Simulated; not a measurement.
Cu:

```
CELL_PARAMETERS angstrom
0.00000 1.80750 1.80750
1.80750 0.00000 1.80750
1.80750 1.80750 0.00000
ATOMIC_POSITIONS crystal
Cu 0.00000 0.00000 0.00000
```

```yaml
Program: an electronic-structure code
Task: relaxation of cell and atoms
Functional: HF
Potentials_or_basis: built-in PAW
Cutoff: "420 eV (not typed: the program's choice for these potentials)"
k_mesh: 7 × 7 × 7
Occupations: fermi-dirac, width 0.05 eV
Spin: no spin polarisation
```

At the start: volume 11.81 Å³/atom.

Q: Where does the relaxation end?

A: It ends after 10 steps and the volume is 15.51 Å³/atom (+31.3 %); space group Fm-3m (No. 225, to 0.05 Å).

Step by step:
```
step  energy change (eV)  largest force (eV/Å)  volume (Å³)
   1              0.0000                0.0000        11.81
   2             -0.1022                0.0000        12.81
   3             -0.1717                0.0000        14.43
   4             -0.1815                0.0000        15.47
   5             -0.1788                0.0000        16.07
   6             -0.1792                0.0000        16.02
   7             -0.2064                0.0000        16.02
   8             -0.2137                0.0000        15.54
   9             -0.2140                0.0000        15.51
  10             -0.2086                0.0000        15.51
```

Final structure:
```
Cu
1.0
     0.00000    1.97941    1.97941
     1.97941    0.00000    1.97941
     1.97941    1.97941    0.00000
Cu
1
Cartesian
  0.0000 0.0000 0.0000
```

Caveat: the k mesh is coarse (spacing up to 0.43 Å⁻¹), so the values aren't converged, least of all with exact exchange; the volume moved by over 15 %; the plane-wave basis is chosen anew once the cell has moved, so the energies of steps on either side of that aren't comparable; the pressure holds a Pulay correction of +1.7 GPa for the finite cutoff; the volume moved by +31 % from the deposited cell, more than functionals usually miss; the PAW data sets come from PBE, with cores solved anew for the run's functional, which leaves a small shift of forces and pressure.

Cost: the HF cell relaxation behind this took 92 s (wall time) on 2 threads of Arm Neoverse V2, with a peak memory of 0.71 GiB. The command was `dft run input.yaml --threads 2 --pin off --max-ram 5632MiB --backend cpu --events-out ev --progress --plain --runs-dir out`. The host was shared, and the program was a development build.
